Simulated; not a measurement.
Runs of the program on Mg3Sb2. Symmetry: P-3m1, No. 164, trigonal system. The conventional cell has a = 4.582 Å, b = 4.582 Å, c = 7.244 Å, α = 90.00°, β = 90.00°, γ = 120.00°. Sb (site symmetry 3m) is surrounded by 7 Mg at 2.82 to 3.15 Å. Mg (site symmetry -3m) is surrounded by 6 Sb at 3.15 Å. Around Mg (site symmetry 3m) lie 4 Sb at 2.82 to 2.86 Å.

```csv
task,level,cell,cutoff (eV),points for each segment of the path,gap on the mesh (eV),pressure (GPa),largest force (eV/Å)
band structure,r2SCAN,as given,500,14,0.79,0.0,(b)
relaxation of cell and atoms,LDA,relaxed,420,-,0.20,0.0,-
band structure,PBEsol,as given,420,14,0.36,(c),(a)
band structure,LDA,as given,420,14,0.30,-2.0,0.35
```

Alike in all rows: potentials or basis built-in PAW; no spin polarisation; k mesh 7 × 7 × 4; smearing fermi-dirac 0.05 eV.

**Question.** Fill in the values left out.

**Answer.** (a) 0.45; (b) 0.34; (c) -0.5.

Caveats: spin-orbit coupling is left out, which moves the levels of the heavy elements; the PAW data sets come from PBE, with cores solved anew for the run's functional, which leaves a small shift of forces and pressure; the k mesh misses the band edges, so the gap on the mesh is wider than the one along the path (some runs); odd divisions of the mesh miss points on the zone boundary, where band edges often lie, so the gap on the mesh can be too wide (some runs); the plane-wave basis is chosen anew once the cell has moved, so the energies of steps on either side of that aren't comparable (some runs).

A k mesh can miss the band edges, and the runs leave out spin-orbit coupling on Sb.

Runs at the PBE level aren't shown here.

Wall times with 5 atoms in the input: PBEsol band structure, 15 s; LDA band structure, 20 s; LDA cell relaxation, 22 s; r2SCAN band structure, 40 s. They ran on 2 threads of Arm Neoverse V1. Launch command: `dft run input.yaml --threads 2 --pin off --max-ram 5632MiB --backend cpu --events-out ev --progress --plain --runs-dir out`. The times give a sense of scale, and aren't a controlled comparison. The hosts were shared, and the program was a development build.
